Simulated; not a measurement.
## LiPt (P-6m2): several responses side by side

Conventional cell: a = 2.720 Å, b = 2.720 Å, c = 4.198 Å, α = 90.00°, β = 90.00°, γ = 120.00°. Around Li (atom 1) lie 6 Pt at 2.62 Å and 6 Li at 2.72 Å. Pt (atom 2) is surrounded by 6 Li at 2.62 Å and 6 Pt at 2.72 Å.

The program runs use the cell relaxed by PAW under their functional.

Problem. What do its conduction electrons give? (PBEsol, all-electron LAPW, scalar-relativistic; a = 2.720, c = 4.198 Å; k mesh 14×14×8, fine mesh 24×24×12, Fermi-Dirac smearing of 0.050 eV, basis error target 1 meV/atom)

Solution. Fermi-surface sums: N(E_F) = 0.29 states/eV/atom, ħω_p (r.m.s. of x, y, z) = 6.8 eV, Fermi speed = 0.86×10⁶ m/s.

Problem. How stiff is it? (PBEsol, PAW on the program's default frozen-core files (fitted under PBE), scalar-relativistic; a = 2.717, c = 4.212 Å; k mesh 20×20×12, strains of ±0.008, Fermi-Dirac smearing of 0.050 eV, cutoff 420 eV)

Solution. Elastic moduli (Hill averages, relaxed ions; θ_D from sound speeds over directions): B = 128 GPa, G = 56.6 GPa, C11 = 308 GPa, C33 = 167 GPa, C44 = 27.6 GPa, ν = 0.307, θ_D = 285 K.

Problem. How does it vibrate? (PBEsol, all-electron LAPW, scalar-relativistic; a = 2.722, c = 4.195 Å; k mesh 16×16×10, Fermi-Dirac smearing of 0.080 eV, basis error target 0.5 meV/atom; q mesh 2×2×2)

Solution. Harmonic phonons by finite displacements (negative means unstable): highest mode = 476 cm⁻¹, lowest at M = 106 cm⁻¹, lowest at A = 38.9 cm⁻¹, lowest at L = 111 cm⁻¹, lowest optical at Γ = 204 cm⁻¹, highest at Γ = 434 cm⁻¹.

Known limits: no spin-orbit coupling on heavy atoms; these sums move with the mesh, by several per cent and more for small sheets (Fermi surface); frozen-core PAW files fitted under PBE, their cores solved anew for the functional of the run (moduli); responses of metals move with mesh and smearing (moduli, phonons); the softest shear constant rests on one k mesh, and a soft shear can herald a distortion on cooling (moduli); elastic stability says nothing of phonons or of other phases (moduli).

Wall time of the runs: PBEsol band structure (2 atoms), 3 min on one thread of Intel Xeon Platinum 8488C (Sapphire Rapids); PBEsol elastic-constant run (2 atoms), 9.1 min on one thread of Intel Xeon Gold 6455B (Sapphire Rapids); PBEsol phonon run, 62 min on 2 threads of Intel Xeon Platinum 8488C (Sapphire Rapids). Launch command of the longest: `dft run input.yaml --threads 2 --pin off --max-ram 6144MiB --backend cpu --events-out ev --progress --plain --runs-dir out`. Each time covers all that its run computed. The hosts were shared, so the times are rough. The program was a development build.
